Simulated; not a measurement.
The system is CaSi2.

```
CELL_PARAMETERS angstrom
1.91913 1.10801 5.27851
-1.91913 1.10801 5.27851
0.00000 -2.21602 5.27851
ATOMIC_POSITIONS crystal
Ca 0.00000 0.00000 0.00000
Si 0.19684 0.19684 0.19684
Si 0.80316 0.80316 0.80316
```

The cell is a database's computed one.

| Property | Result |
| --- | --- |
| Program | unnamed code |
| Task | relaxation of cell and atoms |
| Functional | BLYP |
| Dispersion | D4 |
| Potentials or basis | built-in PAW |
| Cutoff | 420 eV (not typed: the program's choice for these potentials) |
| k mesh | 8 × 8 × 8 |
| Occupations | fermi-dirac, width 0.05 eV |
| Spin | no spin polarisation |

At the start: volume 22.45 Å³/atom.

Problem. How do energy, volume and symmetry change on relaxing?

Solution. It ends after 4 steps and the volume is 22.13 Å³/atom (-1.4 %); space group R-3m (No. 166, to 0.05 Å).

The path:
| step | energy change (eV) | largest force (eV/Å) | volume (Å³) |
| --- | --- | --- | --- |
| 1 | 0.0000 | 0.2110 | 67.35 |
| 2 | -0.0052 | 0.0779 | 65.88 |
| 3 | -0.0066 | 0.0065 | 66.39 |
| 4 | -0.0065 | 0.0065 | 66.39 |

Final structure:
```
CELL_PARAMETERS angstrom
1.91464 1.10542 5.22801
-1.91464 1.10542 5.22801
0.00000 -2.21084 5.22801
ATOMIC_POSITIONS crystal
Ca 0.00000 0.00000 0.00000
Si 0.19802 0.19802 0.19802
Si 0.80198 0.80198 0.80198
```

Caveat: the plane-wave basis is chosen anew once the cell has moved, so the energies of steps on either side of that aren't comparable; the PAW data sets come from PBE, with cores solved anew for the run's functional, which leaves a small shift of forces and pressure.

Timing: the BLYP+D4 cell relaxation behind this (3 atoms in its input) took 3.3 s of wall time on 2 threads of Intel Xeon 6975P-C (Granite Rapids), with a peak memory of 0.41 GiB. Command: `dft run input.yaml --threads 2 --pin off --max-ram 5632MiB --backend cpu --events-out ev --progress --plain --runs-dir out`. The host was shared with other jobs. The program was a development build.
